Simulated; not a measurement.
# HfTe3: further runs on the relaxed cell

An exercise on one series of results from a longer session: the logs are not shown, and one member is left open.

Computed with an electronic-structure code (DFT PBE+D3(BJ), scalar-relativistic, plane waves, PAW, unless a step's input says otherwise).

### The structure to begin with

The structure is monoclinic, space group P2_1/m (No. 11). The conventional cell has a = 5.868 Å, b = 3.832 Å, c = 9.985 Å, α = 90.00°, β = 97.92°, γ = 90.00°. Hf (site symmetry m) has 8 Te at 2.92 to 3.15 Å as nearest neighbours. Te (site symmetry m) is surrounded by 2 Te at 2.88 to 2.99 Å and 2 Hf at 2.92 Å. Te (site symmetry m) is surrounded by 4 Hf at 2.94 to 3.15 Å. Te (site symmetry m) has 2 Te at 2.88 to 2.99 Å and 2 Hf at 2.93 Å as nearest neighbours.

Coordinates:

```
Hf Te
1.0
     5.86833    0.00000    0.00647
     0.00000    3.83213    0.00000
    -1.38631    0.00000    9.88789
Hf Te
2 6
Direct
  0.28996 0.75000 0.17004
  0.71004 0.25000 0.82996
  0.42287 0.75000 0.66350
  0.57713 0.25000 0.33650
  0.76408 0.75000 0.05488
  0.23592 0.25000 0.94512
  0.91300 0.75000 0.65808
  0.08700 0.25000 0.34192
```

It goes back to an entry of the Materials Project.

This cell was relaxed beforehand with the same method: volume 27.80 Å³/atom, gap on the mesh none (metal).

Set-up of the first run:

Input file input.yaml:

```yaml
crystal:
  lattice:
    - [5.8683327548, 0.0, 0.0064732976]
    - [0.0, 3.8321301491, 0.0]
    - [-1.3863133072, 0.0, 9.8878896526]
  atoms:
    - { symbol: Hf, position: [0.2899610506, 0.75, 0.1700395578] }
    - { symbol: Hf, position: [0.7100389494, 0.25, 0.8299604422] }
    - { symbol: Te, position: [0.4228659354, 0.75, 0.6635004391] }
    - { symbol: Te, position: [0.5771340646, 0.25, 0.3364995609] }
    - { symbol: Te, position: [0.7640781886, 0.75, 0.0548810509] }
    - { symbol: Te, position: [0.2359218114, 0.25, 0.9451189491] }
    - { symbol: Te, position: [0.9129984439, 0.75, 0.658075934] }
    - { symbol: Te, position: [0.0870015561, 0.25, 0.341924066] }
basis:
  ecutwfc: 420
kpoints:
  mp_grid: { grid: [6, 10, 4] }
hamiltonian:
  xc: pbesol
scf:
  occupations: { method: gaussian, width: 0.1 }
output:
  forces: true
  stress: true
  eigenvalues: true
relax:
  adjacent_minimum: "off"
  f_tol: 0.005
  max_steps: 50
  cell: { stress_tol: 0.05 }
```

Command:

```sh
> dft run input.yaml --threads 4 --pin off --max-ram 10240MiB --backend cpu --events-out ev --progress --plain --runs-dir out
```

Among the steps run: The cell under PBEsol; Relaxing with PBE; The cell under LDA; Relaxing with r2SCAN.

One table of the session follows, with a row left open; its other results are not shown here.

It belongs to the step «One structure, several functionals». 

```
functional  a (Å)  b (Å)   c (Å)  volume (Å³/atom)
PBE+D3(BJ)  5.868  3.832   9.985             27.80
    PBEsol  5.857  3.827  10.064             27.96
       PBE  5.953  3.913  10.599             30.71
       LDA  5.815  3.798   9.912             27.11
    r2SCAN      ?      ?       ?                 ?
```

Estimate the missing values for r2SCAN.

The run gave: a (Å): 5.941; b (Å): 3.940; c (Å): 10.406; volume (Å³/atom): 30.17. In the column «a (Å)» it lies between PBE+D3(BJ) (5.868) and PBE (5.953).

Layers here are held mostly by dispersion, which this level lacks, so their spacing and the stiffness across them are unreliable there.

Wall time of the runs with 8 atoms in the input, where recorded: PBEsol cell relaxation, 3.1 min; LDA cell relaxation, 3.2 min; PBE+D3(BJ) cell relaxation, 4 min; r2SCAN cell relaxation, 5.5 min; PBE cell relaxation, 5.9 min. They ran on 4 threads of Intel Xeon Platinum 8488C (Sapphire Rapids). This isn't a like-for-like benchmark. The hosts were shared, and the program was a development build.
